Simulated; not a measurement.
**EuAl2Ge2 under changes of volume**

One of the cells (22.514 Å³/atom); the others are scaled copies at fixed shape and fractional positions:

```xyz
5
Lattice="4.2140 0.0000 0.0000 -2.1070 3.6494 0.0000 0.0000 0.0000 7.3200" Properties=species:S:1:pos:R:3 pbc="T T T"
Eu    0.0000    0.0000    0.0000
Ge    2.1070    1.2165    5.3553
Ge    0.0000    2.4330    1.9647
Al    2.1070    1.2165    2.6476
Al    0.0000    2.4330    4.6724
```

```yaml
Program: an electronic-structure code
Functional: PBE
Potentials_or_basis: built-in PAW
Cutoff: "420 eV (not typed: the program's choice for these potentials)"
k_mesh: 7 × 7 × 4
Occupations: fermi-dirac, width 0.05 eV
Spin: collinear spin, ferromagnetic start
Starting_moments: "[7.0, 0.0, 0.0, 0.0, 0.0] μB"
```

```tsv
volume (Å³/atom)	energy over the lowest point (meV/atom)	pressure (GPa)	moment (μB per cell)	largest force (eV/Å)
21.164	17.08	4.3	6.86	0.374
21.614	7.27	2.7	6.87	0.361
22.064	1.73	1.3	6.88	0.350
22.514	0.00	0.0	6.88	0.341
22.965	1.64	-1.1	6.89	0.333
23.415	?	?	?	?
23.865	13.32	-3.0	6.89	0.319
```

What does the run at 23.415 Å³/atom give?

Energy over the lowest point 6.19 meV/atom; pressure -2.1 GPa; moment 6.89 μB per cell; largest force 0.327 eV/Å.

Worked out: A Birch-Murnaghan fit of order 3 (a polynomial in V^(-2/3)) to the other rows has its minimum at 22.51 Å³/atom with B0 = V·E''(V) = 59 GPa and B' = 5.4 at fixed shape and positions, which overstates the stiffness. It gives 6.18 meV/atom at 23.415 Å³/atom, against the run's 6.19, and -dE/dV = -2.1 GPa, against -2.1. A straight line through the other rows of the moment, of slope 0.0111 μB per Å³/atom, gives 6.89 μB, against the run's 6.89.

Energies are extrapolated to zero smearing.

Caveats: without U or exact exchange the f levels are misplaced, which can close gaps and shift moments and volumes.

Run times: 7 timed runs behind this (PBE single point; inputs of 5 atoms) took 10 to 15 s of wall time each (median 12 s), on 2 threads of Arm Neoverse V1. Launch command: `dft run input.yaml --threads 2 --pin off --max-ram 5120MiB --backend cpu --events-out ev --progress --plain --runs-dir out`. The hosts were shared, and the program was a development build.
